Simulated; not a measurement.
# GaAs (Pmm2): a series of runs

One crystal, GaAs, is run at these levels: PBEsol; tasks: single point, equation of state.

Program: an electronic-structure code. These are calculated values, not measurements. Logs are shortened: lines on timing, memory, paths and dates and some standing lists are left out, and cuts for length are marked.

### 1 The crystal as given

It takes space group Pmm2 (No. 25, orthorhombic). The conventional cell has a = 2.675 Å, b = 5.269 Å, c = 2.822 Å, α = 90.00°, β = 90.00°, γ = 90.00°. Around As (site symmetry mm2) lie 4 As at 2.68 to 2.82 Å and 2 Ga at 2.82 Å. Ga (site symmetry mm2) is surrounded by 4 Ga at 2.68 to 2.82 Å and 2 As at 2.82 Å.

Measurements of this composition are mostly on another form, of space group No. 216.

### 2 Single point, PBEsol, 18.70 Å³/atom (volume scaled by 0.94)

input.yaml

```yaml
crystal:
  lattice:
    - [2.6204545547, 0.0, 0.0]
    - [0.0, 5.161907449, 0.0]
    - [0.0, 0.0, 2.7644899574]
  atoms:
    - { symbol: As, position: [0.0, 0.0, 0.000613] }
    - { symbol: Ga, position: [0.0, 0.5, 0.649387] }
kpoints:
  mp_grid: { grid: [10, 5, 9] }
scf:
  occupations: { method: fermi_dirac, width: 0.05 }
hamiltonian:
  xc: pbesol
  pseudopotentials: { kind: all_electron, lapw: { basis_error: 0.001 } }
output:
  forces: true
  stress: true
  eigenvalues: true
```

Potentials or basis: all-electron LAPW, scalar-relativistic.

On the command line:

```console
> dft run input.yaml --threads 1 --pin off --max-ram 3072MiB --backend cpu --events-out ev --progress --plain --runs-dir out
```

Standard output:

```text
Warning: RAYON_NUM_THREADS=1 ignored (pool sized by the plan → 1); use --threads N
LAPW: plane waves up to 8.460 Å⁻¹, error target 1.0e-3 eV per atom; small_component_spin mean_spin; Ga in spheres of 1.310 Å, 21 of its electrons in bands, Dirac shells []; As in spheres of 1.310 Å, 23 of its electrons in bands, Dirac shells [] (how accurate: hamiltonian.pseudopotentials.lapw.basis_error, Limitations)
Engine: dft, aarch64-unknown-linux-gnu
Pseudopotentials: kind: all_electron
Pseudopotential: As, LAPW, valence charge 23, lapw/all_electron/scalar/gaussian/As, Koelling and Harmon's equation, gaussian nucleus
Pseudopotential: Ga, LAPW, valence charge 21, lapw/all_electron/scalar/gaussian/Ga, Koelling and Harmon's equation, gaussian nucleus
Functional definition: PBEsol
  exchange = pbesol_x
  correlation = pbesol_c
Crystal: 2 atoms, lattice volume = 37.394 Å³
Basis set: ecut = 272.67939063035914 eV, 385 PW (Γ), exchange–correlation at level 2
Bands: 27, of which v1, the nominal top of the filled ones, is band 22 counted from 1 (21 counted from 0)
Symmetry: 4 space group operations
Space group: Pmm2 (ITA 25), of the structure as read, at distance tolerance 3.3e-5 Å
k-points: 90 of 450 (time reversal used)
Non-local potential: As, projectors of the file, none
Non-local potential: Ga, projectors of the file, none
Initial density: superposition of atomic densities (chi_scale 0.1, normalization cell, long waves kept (reshape's long-wave potential 0.11 eV rms))
Initial wavefunctions: plane waves of lowest kinetic energy (no species holds an atomic orbital)
Functional: x = pbesol(κ = 0.804, μ = 0.12345679012345678), c = pbesol(β = 0.046)
iter 1 solved again at ethr=1.36e-4 eV; its pass at ethr=1.00e-1 eV (dr2=6.00e-2 eV) is discarded
SCF iter   1: F=—  HF=-114340.780090 eV  |F-HF|=—  |Δ(HF+E_count)|=         —  Δρ=1.35e-2  dr2=6.01e-2  ethr=1.36e-4  ⟨swp⟩=3.0  Hψ=16068  notcnv=0
preconditioner: auto → Kerker (q_TF=auto, 2.803 Å⁻¹)  [metal: Δε(μ)=0.039 eV  Ē_g=16.052 eV  σ=0.050 eV  W_gap=0.19  n_scr=16 (ndim 8)  ℏωp=25.8 eV  f_vac=0.000  D(μ)=0.99/eV (n_scr^D=2)]
SCF iter   2: F=—  HF=-114340.747407 eV  |F-HF|=—  |Δ(HF+E_count)|=   3.27e-2  Δρ=8.70e-3  dr2=3.65e-2  ethr=1.36e-4  ⟨swp⟩=2.0  Hψ=7346  notcnv=0
SCF iter   3: F=—  HF=-114340.739883 eV  |F-HF|=—  |Δ(HF+E_count)|=   7.52e-3  Δρ=5.82e-3  dr2=1.51e-2  ethr=8.30e-5  ⟨swp⟩=2.0  Hψ=7041  notcnv=0
SCF iter   4: F=—  HF=-114340.737475 eV  |F-HF|=—  |Δ(HF+E_count)|=   2.41e-3  Δρ=2.29e-3  dr2=3.73e-3  ethr=3.44e-5  ⟨swp⟩=2.0  Hψ=7073  notcnv=0
SCF iter   5: F=—  HF=-114340.737109 eV  |F-HF|=—  |Δ(HF+E_count)|=   3.67e-4  Δρ=8.48e-4  dr2=3.80e-4  ethr=8.48e-6  ⟨swp⟩=2.0  Hψ=7086  notcnv=0
SCF iter   6: F=—  HF=-114340.736778 eV  |F-HF|=—  |Δ(HF+E_count)|=   3.31e-4  Δρ=4.36e-4  dr2=7.95e-5  ethr=8.64e-7  ⟨swp⟩=2.0  Hψ=7036  notcnv=0
iter 7 solved again at ethr=1.41e-8 eV; its pass at ethr=1.81e-7 eV (dr2=6.21e-6 eV) is discarded
SCF iter   7: F=—  HF=-114340.736782 eV  |F-HF|=—  |Δ(HF+E_count)|=   4.01e-6  Δρ=1.16e-4  dr2=6.19e-6  ethr=1.41e-8  ⟨swp⟩=2.0  Hψ=12009  notcnv=0
SCF iter   8: F=—  HF=-114340.736782 eV  |F-HF|=—  |Δ(HF+E_count)|=   9.01e-9  Δρ=2.05e-5  dr2=1.14e-7  ethr=1.41e-8  ⟨swp⟩=2.2  Hψ=7053  notcnv=0
SCF iter   9: F=-114340.736782 eV  HF=-114340.736782 eV  |F-HF|=1.48e-8  |Δ(HF+E_count)|=   3.36e-8  Δρ=7.48e-6  dr2=1.57e-8  ethr=2.58e-10  ⟨swp⟩=2.1  Hψ=7042  notcnv=0
SCF 1 converged in 9 iterations: F = -114340.736782 eV  dr2 = 1.57e-8
SCF converged after 9 iterations
Free energy (F): -114340.736782 eV
Harris-Foulkes:  -114340.736782 eV  (|F-HF|=1.48e-8)
Internal energy: -114340.728154 eV  (E = F + TS)
E sigma→0 (E₀):  -114340.732468 eV
Entropy (-TS):   -0.008628 eV (-4.314 meV/atom)
Fermi energy:    12.418609 eV
--- Per-component energies (eV) ---
  E_band       = -1999.444968
  E_kinetic    = 116740.604098
  E_xc         = -4257.222189
  E_electrostatic = -226824.110063  (all electrons and nuclei)
  E_smearing   = -0.008628  (= −TS)
  E_closure    = 0.000000  (closes the sum)
  E_atoms      = -114332.430773  (free atoms, spherical and without spin; not in F)
  Σ components = -114340.736782   (vs F -114340.736782, Δ=0.00e0)
  Basis errors (estimates in eV, not in F): energy 3.0e-4 per atom: plane waves 2.6e-4 (1.4e-4 summed), levels above the bands 1.2e-57, relativity 4.8e-9, radial functions 3.7e-5, core shells 2.5e-10; eigenvalues (radial functions only) 8.3e-6; not estimated: angular momenta, meshes, grids; target (lapw.basis_error) 1.0e-3; muffin-tin radii Ga 1.310 Å, As 1.310 Å
--- Forces (eV/Å), atoms counted from 1 ---
  atom   1  As     0.00000000     0.00000000    -0.04654258
  atom   2  Ga     0.00000000     0.00000000     0.04654617
  max |Σ_I F_I| component: 3.59e-6 eV/Å
--- Stress (GPa, compression-positive) ---
       -1.124619       0.000000       0.000000
        0.000000       1.179919       0.000000
        0.000000       0.000000       1.306481
  P = ⅓ Tr σ = 0.4539 GPa (4.539 kbar)
--- Band table (eV; the first three rows and the last of 90) ---
  k-point 0: bands = ["-172.6969", "-130.8932", "-116.2741", "-116.2706", "-116.2283", "-81.8065", "-81.8063", "-81.7621", "-23.6053", "-23.5061", "-23.4910", "-23.4772", "-23.4658", "-2.7107", "-2.6107", "-2.2860", "-2.2076", "-2.1458", "-1.7473", "4.5500", "6.5377", "16.4828", "18.3537", "19.8040", "20.4262", "22.7231", "24.0397"]
  k-point 1: bands = ["-172.6969", "-130.8932", "-116.2742", "-116.2706", "-116.2283", "-81.8072", "-81.8063", "-81.7621", "-23.6000", "-23.5022", "-23.4934", "-23.4801", "-23.4656", "-2.6917", "-2.5699", "-2.3103", "-2.2061", "-2.1592", "-1.5386", "4.7651", "6.7848", "14.2135", "18.5456", "19.5480", "19.8879", "23.0795", "24.4801"]
  k-point 2: bands = ["-172.6969", "-130.8931", "-116.2745", "-116.2706", "-116.2283", "-81.8089", "-81.8061", "-81.7620", "-23.5882", "-23.4994", "-23.4907", "-23.4874", "-23.4650", "-2.6559", "-2.4694", "-2.3703", "-2.2021", "-2.1931", "-0.9060", "5.3984", "7.5059", "11.0235", "16.6940", "18.1127", "19.0860", "23.3502", "23.9300"]
  k-point 89: bands = ["-172.6967", "-130.8921", "-116.2749", "-116.2732", "-116.2281", "-81.8112", "-81.8050", "-81.7741", "-23.5551", "-23.5045", "-23.4965", "-23.4608", "-23.4413", "-2.5524", "-2.4315", "-2.4312", "-2.2653", "-2.0047", "5.2467", "8.5974", "9.4561", "10.5784", "12.3951", "13.3072", "15.9144", "17.3789", "17.7099"]
```

Wall time 46 s (1 thread of Arm Neoverse V1, shared host); peak memory 0.37 GiB.

What came out:

```yaml
Free_energy: -114340.7368 eV
Pressure: 0.5 GPa
Largest_force: 0.047 eV/Å
Band_gap_on_the_k_mesh: none (metal or under the smearing width)
```

### 3 Single point, PBEsol, 19.09 Å³/atom (volume scaled by 0.96)

Edit input.yaml of step 2 so:

```diff
@@ -2,5 +2,5 @@
   lattice:
-    - [2.6204545547, 0.0, 0.0]
-    - [0.0, 5.161907449, 0.0]
-    - [0.0, 0.0, 2.7644899574]
+    - [2.6389090681, 0.0, 0.0]
+    - [0.0, 5.1982601076, 0.0]
+    - [0.0, 0.0, 2.783958838]
   atoms:
```

Potentials or basis: all-electron LAPW, scalar-relativistic.

On the command line:

```console
> dft run input.yaml --threads 1 --pin off --max-ram 3072MiB --backend cpu --events-out ev --progress --plain --runs-dir out
```

Run time: 46 s. Hardware: 1 thread of Arm Neoverse V1, shared host; peak memory 0.37 GiB.

Results (log left out):

| Item | Value |
| --- | --- |
| Free energy | -114340.7353 eV |
| Pressure | -1.0 GPa |
| Largest force | 0.057 eV/Å |
| Band gap on the k mesh | none (metal or under the smearing width) |

### 4 Single point, PBEsol, 19.49 Å³/atom (volume scaled by 0.98)

Edit input.yaml of step 3 so:

```diff
@@ -2,5 +2,5 @@
   lattice:
-    - [2.6389090681, 0.0, 0.0]
-    - [0.0, 5.1982601076, 0.0]
-    - [0.0, 0.0, 2.783958838]
+    - [2.6571090161, 0.0, 0.0]
+    - [0.0, 5.2341113102, 0.0]
+    - [0.0, 0.0, 2.8031591608]
   atoms:
```

On the command line:

```console
> dft run input.yaml --threads 1 --pin off --max-ram 3072MiB --backend cpu --events-out ev --progress --plain --runs-dir out
```

Wall time 46 s (1 thread of Arm Neoverse V1, shared host); peak memory 0.37 GiB.

The run converged. Its results:

| Property | Result |
| --- | --- |
| Free energy | -114340.7268 eV |
| Pressure | -2.4 GPa |
| Largest force | 0.065 eV/Å |
| Band gap on the k mesh | none (metal or under the smearing width) |

### 5 Single point, PBEsol, 19.89 Å³/atom

Edit input.yaml of step 4 so:

```diff
@@ -2,5 +2,5 @@
   lattice:
-    - [2.6571090161, 0.0, 0.0]
-    - [0.0, 5.2341113102, 0.0]
-    - [0.0, 0.0, 2.8031591608]
+    - [2.675063, 0.0, 0.0]
+    - [0.0, 5.269478, 0.0]
+    - [0.0, 0.0, 2.8221]
   atoms:
```

On the command line:

```console
> dft run input.yaml --threads 1 --pin off --max-ram 3072MiB --backend cpu --events-out ev --progress --plain --runs-dir out
```

Wall time 46 s (1 thread of Arm Neoverse V1, shared host); peak memory 0.38 GiB.

Results (log left out):

```yaml
Free_energy: -114340.7121 eV
Pressure: -3.5 GPa
Largest_force: 0.073 eV/Å
Band_gap_on_the_k_mesh: none (metal or under the smearing width)
```

### 6 Single point, PBEsol, 20.29 Å³/atom (volume scaled by 1.02)

Edit input.yaml of step 5 so:

```diff
@@ -2,5 +2,5 @@
   lattice:
-    - [2.675063, 0.0, 0.0]
-    - [0.0, 5.269478, 0.0]
-    - [0.0, 0.0, 2.8221]
+    - [2.6927791653, 0.0, 0.0]
+    - [0.0, 5.3043762223, 0.0]
+    - [0.0, 0.0, 2.8407899486]
   atoms:
```

Potentials or basis: all-electron LAPW, scalar-relativistic.

On the command line:

```console
> dft run input.yaml --threads 1 --pin off --max-ram 3072MiB --backend cpu --events-out ev --progress --plain --runs-dir out
```

Run time: 46 s. Hardware: 1 thread of Arm Neoverse V1, shared host; peak memory 0.38 GiB.

Results (log left out):

| Property | Result |
| --- | --- |
| Free energy | -114340.6918 eV |
| Pressure | -4.6 GPa |
| Largest force | 0.080 eV/Å |
| Band gap on the k mesh | none (metal or under the smearing width) |

### 7 Single point, PBEsol, 20.69 Å³/atom (volume scaled by 1.04)

Edit input.yaml of step 6 so:

```diff
@@ -2,5 +2,5 @@
   lattice:
-    - [2.6927791653, 0.0, 0.0]
-    - [0.0, 5.3043762223, 0.0]
-    - [0.0, 0.0, 2.8407899486]
+    - [2.7102652343, 0.0, 0.0]
+    - [0.0, 5.3388211889, 0.0]
+    - [0.0, 0.0, 2.8592371535]
   atoms:
```

On the command line:

```console
> dft run input.yaml --threads 1 --pin off --max-ram 3072MiB --backend cpu --events-out ev --progress --plain --runs-dir out
```

Wall time 45 s (1 thread of Arm Neoverse V1, shared host); peak memory 0.37 GiB.

It converged, with:

```yaml
Free_energy: -114340.6666 eV
Pressure: -5.5 GPa
Largest_force: 0.086 eV/Å
Band_gap_on_the_k_mesh: none (metal or under the smearing width)
```

### 8 Single point, PBEsol, 21.08 Å³/atom (volume scaled by 1.06)

Edit input.yaml of step 7 so:

```diff
@@ -2,5 +2,5 @@
   lattice:
-    - [2.7102652343, 0.0, 0.0]
-    - [0.0, 5.3388211889, 0.0]
-    - [0.0, 0.0, 2.8592371535]
+    - [2.7275285356, 0.0, 0.0]
+    - [0.0, 5.3728273363, 0.0]
+    - [0.0, 0.0, 2.8774493462]
   atoms:
```

On the command line:

```console
> dft run input.yaml --threads 1 --pin off --max-ram 3072MiB --backend cpu --events-out ev --progress --plain --runs-dir out
```

Wall time 45 s (1 thread of Arm Neoverse V1, shared host); peak memory 0.37 GiB.

It converged, with:

```
Free energy            : -114340.6370 eV
Pressure               : -6.4 GPa
Largest force          : 0.092 eV/Å
Band gap on the k mesh : none (metal or under the smearing width)
```

### 9 Equation of state, PBEsol

Potentials or basis: all-electron LAPW, scalar-relativistic.

No new run: the results of the series are fitted here.

Results:

```
Equilibrium volume                        : 18.81 Å³/atom
Bulk modulus at fixed shape and positions : 72 GPa
Pressure derivative of the bulk modulus   : 4.4
```

Energy against volume, from the lowest point:
```csv
volume (Å³/atom),energy (meV/atom)
18.697,0.00
19.095,0.76
19.493,5.00
19.890,12.35
20.288,22.48
20.686,35.08
21.084,49.91
```

Caveat: the cell was scaled at fixed shape and fractional positions, which overstates the stiffness of a crystal with free parameters, most of all of layers and chains.
